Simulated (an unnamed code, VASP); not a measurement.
# SiC (Moissanite 3C): VASP beside the unnamed code, part 2 of 2

Aim: how closely do two programs agree when they are given the same cell, functional and k mesh? The cell is taken from a series of runs on this material, whose earlier steps may have relaxed, scaled, displaced or heated it; both programs get it as it stands.

VASP 6.6.1 and the unnamed code.

So far. Step 2 (VASP: single point, LDA): The run ends at a pressure of -4.29 GPa. Step 5 (VASP: single point, PBEsol): The run ends at a pressure of 0.35 GPa.

**7. Comparison**

What differs besides the data sets and the points named for the pairs above, as far as they apply: the unnamed code makes its cores anew for this functional, VASP keeps those of its PBE data sets. Total energies have different zeros and are not compared.

Compared:

```csv
quantity,unnamed code,VASP,difference
gap on the k mesh (eV),1.389,1.379,+0.010
```

A gap on the mesh is an upper bound, since the band edges may lie between its points.

**8. The unnamed code: single point, r2SCAN**

With cell and atoms fixed, the geometry can't cause a difference; cores, projectors, grids and the points listed under the comparison can.

The cell is taken from a series of runs on this material, whose earlier steps may have relaxed, scaled, displaced or heated it; both programs get it as it stands.

Input file input.yaml:

```yaml
crystal:
  lattice:
    - [0.0, 2.179, 2.179]
    - [2.179, 0.0, 2.179]
    - [2.179, 2.179, 0.0]
  atoms:
    - { symbol: Si, position: [0.0, 0.0, 0.0] }
    - { symbol: C, position: [0.25, 0.25, 0.25] }
kpoints:
  mp_grid: { grid: [9, 9, 9] }
  band_path:
    path:
      - [[0.0, 0.0, 0.0], [0.5, 0.0, 0.5], [0.5, 0.25, 0.75], [0.375, 0.375, 0.75], [0.0, 0.0, 0.0], [0.5, 0.5, 0.5], [0.625, 0.25, 0.625], [0.5, 0.25, 0.75], [0.5, 0.5, 0.5], [0.375, 0.375, 0.75]]
      - [[0.625, 0.25, 0.625], [0.5, 0.0, 0.5]]
    npoints: 6
scf:
  occupations: { method: fixed }
  n_extra_bands: 6
hamiltonian:
  xc: r2scan
  pseudopotentials: { kind: paw }
output:
  optics:
    e_range: [0, 14]
    de: 0.025
    sigma: 0.1
    nscf_kmesh: { grid: [14, 14, 14] }
    kdotp_interpolation: "on"
    bands: { spectra_wanted_up_to: 14 }
  write_bands: true
```

Command:

```console
dft run input.yaml --threads 4 --pin off --max-ram 8192MiB --backend cpu --events-out ev --progress --plain --runs-dir out
```

Numbers of over 12 decimals in the logs are rounded to 6 here.

Log:

```text
[...]
Crystal: 2 atoms, lattice volume = 20.692 Å³
Basis set: ecut = 500 eV, 531 PW (Γ), exchange–correlation on 96×96×96 points (64 copies of the dense FFT grid, shifted against one another)
Bands: 10, of which v1, the nominal top of the filled ones, is band 4 counted from 1 (3 counted from 0)
Symmetry: 24 space group operations
[...]
k-points: 35 of 729 (time reversal used)
[...]
SCF iter   1: F=—  HF=-891.289465 eV  |F-HF|=—  |Δ(HF+E_count)|=         —  Δρ=5.86e-3  dr2=4.75e-3  dr2_τ=1.94e-1  ethr=1.77e-3  ⟨swp⟩=5.2  Hψ=2203  notcnv=0  defer=129
[...]
SCF iter   9: F=-891.333666 eV  HF=-891.333666 eV  |F-HF|=4.55e-13  |Δ(HF+E_count)|=  1.02e-12  Δρ=4.37e-8  dr2=3.34e-13  dr2_τ=3.53e-15  ethr=1.00e-12  ⟨swp⟩=6.7  Hψ=1494  notcnv=0
SCF 1 converged in 9 iterations: F = -891.333666 eV  dr2 = 3.34e-13
[...]
SCF converged after 9 iterations
Free energy (F): -891.333666 eV
[...]
Internal energy: -891.333666 eV  (E = F + TS)
E sigma→0 (E₀):  -891.333666 eV
Fermi energy:    9.361508 eV
[...]
--- Band table (eV; the first three rows and the last of 35) ---
[...]
```

The job ended after 5.4 s (4 threads of Arm Neoverse V1, shared host; peak memory 0.52 GiB).

**9. VASP: single point, r2SCAN**

The same cell, functional and mesh now go to VASP, with its own data sets.

Input file INCAR:

```
SYSTEM = SiC
PREC = Accurate
ENCUT = 580
EDIFF = 1E-06
NELM = 120
ISMEAR = 0
SIGMA = 0.01
LREAL = .FALSE.
ALGO = Normal
METAGGA = R2SCAN
LASPH = .TRUE.
NBANDS = 10
LORBIT = 11
LWAVE = .FALSE.
LCHARG = .FALSE.
ISIF = 2
GGA_COMPAT = .FALSE.
EFERMI = MIDGAP
LMIXTAU = .TRUE.
```

Input file POSCAR:

```
SiC
1.0
    0.0000000000      2.1790000000      2.1790000000
    2.1790000000      0.0000000000      2.1790000000
    2.1790000000      2.1790000000      0.0000000000
Si C
1 1
Direct
    0.0000000000      0.0000000000      0.0000000000
    0.2500000000      0.2500000000      0.2500000000
```

Input file KPOINTS:

```
Automatic mesh
0
Gamma
9 9 9
0 0 0
```

The projector-augmented-wave data sets are Si and C (PBE family, release 64).

Command:

```console
mpirun -np 1 vasp_std
```

Log:

```text
[banner, memory and clock lines left out]
running    1 mpi-ranks, on    1 nodes
[...]
[... a notice as in an earlier step ...]

 LDA part: xc-table for (None), standard interpolation
 POSCAR, INCAR and KPOINTS ok, starting setup
[...]
entering main loop
       N       E                     dE             d eps       ncg     rms          rms(c)
DAV:   1     0.358616124205E-02    0.35862E-02   -0.43466E+03   724   0.765E+02
DAV:   2    -0.216670900933E+02   -0.21671E+02   -0.20705E+02   886   0.122E+02
DAV:   3    -0.223227812877E+02   -0.65569E+00   -0.65448E+00   828   0.187E+01
DAV:   4    -0.223252220070E+02   -0.24407E-02   -0.24406E-02   798   0.142E+00
[...]
DAV:  15    -0.193279287425E+02    0.28160E-05   -0.47056E-06   888   0.197E-02    0.596E-03
DAV:  16    -0.193279324941E+02   -0.37517E-05   -0.20475E-06   658   0.115E-02    0.452E-03
DAV:  17    -0.193279322118E+02    0.28231E-06   -0.35681E-07   362   0.504E-03
   1 F= -.19327932E+02 E0= -.19327932E+02  d E =0.000000E+00
```

Parts of OUTCAR (step 9):

```text
  Total       -0.0741706     -0.0741706     -0.0741706      0.0000000      0.0000000     -0.0000000
  in kB       -5.7430261     -5.7430261     -5.7430261      0.0000000      0.0000000     -0.0000000
  external PRESSURE =      -5.7430261 kB  Pullay stress =       0.0000000 kB

 POSITION                                       TOTAL-FORCE (eV/Angst)
 -----------------------------------------------------------------------------------
      0.00000      0.00000      0.00000         0.000000      0.000000      0.000000
      1.08950      1.08950      1.08950        -0.000000     -0.000000     -0.000000
 -----------------------------------------------------------------------------------
    total drift:                                0.000000      0.000000      0.000000

  FREE ENERGIE OF THE ION-ELECTRON SYSTEM (eV)
  ---------------------------------------------------
  free  energy   TOTEN  =       -19.3279322118 eV

  energy  without entropy=      -19.3279322118  energy(sigma->0) =      -19.32793221

[... 1 part as in an earlier step ...]

[... 2 further parts left out ...]
[key lines of the parts left out:]
E-fermi :   8.9209
```

The run ends at a pressure of -0.57 GPa.

**10. Side by side**

What differs besides the data sets and the points named for the pairs above, as far as they apply: VASP keeps PBE cores, the unnamed code makes them for the functional; the cutoff is 500 eV in the unnamed code and 580 eV in VASP. Total energies have different zeros and are not compared.

Compared:

```csv
quantity,unnamed code,VASP,difference
gap on the k mesh (eV),1.866,1.877,-0.011
```

A gap on the mesh is an upper bound, since the band edges may lie between its points.

**11. Outcome**

| Property | Result |
| --- | --- |
| difference in gap on the k mesh (single point, LDA) | 0.0072 eV |
| difference in gap on the k mesh (single point, PBEsol) | 0.0097 eV |
| difference in gap on the k mesh (single point, r2SCAN) | -0.011 eV |

In words: The difference in gap on the k mesh is -0.011 eV (single point, r2SCAN), within the 0.08 eV picked in this series as the mark of a large difference. How closely two codes agree says nothing of how well the functional describes the real material.

[Lines on the potential files, build, host, timing and source positions are cut from VASP's logs without a mark.]

[Logs are printed without paths, hosts, clocks, repeated set-up lines and the standing remarks that a program may print on its own settings, such as how far it seeks lower states.]

[Hosts, paths, dates, database ids (printed as entryN), source tags and the programs' standing remarks are cut or masked in the printed files.]

[VASP runs that did not converge can be left out without a line of their own.]
